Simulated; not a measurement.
# TaRu: zone-centre modes

Computed with an electronic-structure code, DFT PBEsol, scalar-relativistic, plane waves, PAW. The runs took a 420 eV cutoff, a Γ-centred 20×14×14 mesh and Gaussian smearing (0.15 eV). Spin–orbit coupling is left out, which can shift energies with elements as heavy as these. No spin polarisation.

Zero of the scan (relaxed at this level; it needn't be the usual structure):

```xyz
4
Lattice="-3.0235 0.0000 0.0000 0.0000 3.0235 3.3872 0.0000 3.0235 -3.3872" Properties=species:S:1:pos:R:3 pbc="T T T"
Ta   -1.5117    1.5117    1.6936
Ta   -1.5117    1.5117   -1.6936
Ru    0.0000    0.0000    0.0000
Ru    0.0000    3.0235    0.0000
```

Harmonic modes by finite displacements of 0.02 Å, without the LO–TO term. The cell doubles the primitive one, so its zone centre also holds the primitive cell's point q = (0, 1/2, 1/2).

Problem. At this geometry, is the structure stable against these modes?

Solution. No: 1 mode is unstable, the strongest at 133i cm⁻¹.

Problem. List the wavenumbers in cm⁻¹.

Solution. 133i, 0, 0, 0, 93, 100, 101, 146, 155, 155, 198, 202.

Cost: 1 run of about 5 core-minutes, on Intel Xeon 6975P-C (Granite Rapids) (shared hosts).